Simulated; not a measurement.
## AlGaP₂: from a migration barrier to a jump rate

Theory: DFT PBE, scalar-relativistic, plane waves, PAW. Settings: plane waves to 420 eV, k-mesh 4×4×4 (Γ-centred), Gaussian smearing 0.05 eV. No spin polarisation.

In a supercell of 16 sites an atom of P jumps into a neighbouring P vacancy, a = 3.88 Å from site to site in the perfect crystal, in a neutral cell. The half-way point, relaxed in its symmetry, lies 1.688 eV above the relaxed vacancy. Take it as the barrier; the order of the saddle wasn't checked, and the cell is small.

Q: With an assumed attempt frequency of 10¹³ s⁻¹, how often does the jump happen, and how fast does the vacancy diffuse?

A: Transition-state theory gives Γ = ν exp(−E/k_BT), and one such jump direction contributes Γa²/6 to the vacancy's diffusion coefficient averaged over directions:

| T (K) | E/k_BT | Γ (1/s) | Γa²/6 (cm²/s) |
| --- | --- | --- | --- |
| 300 | 65.3 | 4.4 × 10^-16 | 1.1 × 10^-31 |
| 600 | 32.6 | 6.7 × 10^-2 | 1.7 × 10^-17 |
| 1000 | 19.6 | 3.1 × 10^4 | 7.8 × 10^-12 |
| 1500 | 13.1 | 2.1 × 10^7 | 5.4 × 10^-9 |

The rate reaches one jump a second at T = E/(k_B ln 10¹³) = 654 K. The number of equivalent jumps multiplies D if they link up through the crystal; a hop between two sites alone gives no long-range diffusion, which then waits on a higher barrier. In either case the atoms' own diffusion carries the vacancy concentration and a correlation factor besides. Rows above the melting point are formal, and so are rows where E/k_BT falls under about 3, since the theory needs rare jumps.

Q: How much does an error of 0.1 eV in the barrier matter?

A: It multiplies the rate by exp(0.1 eV/k_BT): 48 at 300 K and 3.2 at 1000 K, more than the usual doubt about ν at low temperature.

Cost: 2 runs of about 20 core-minutes in all, on Arm Neoverse V1 (shared hosts).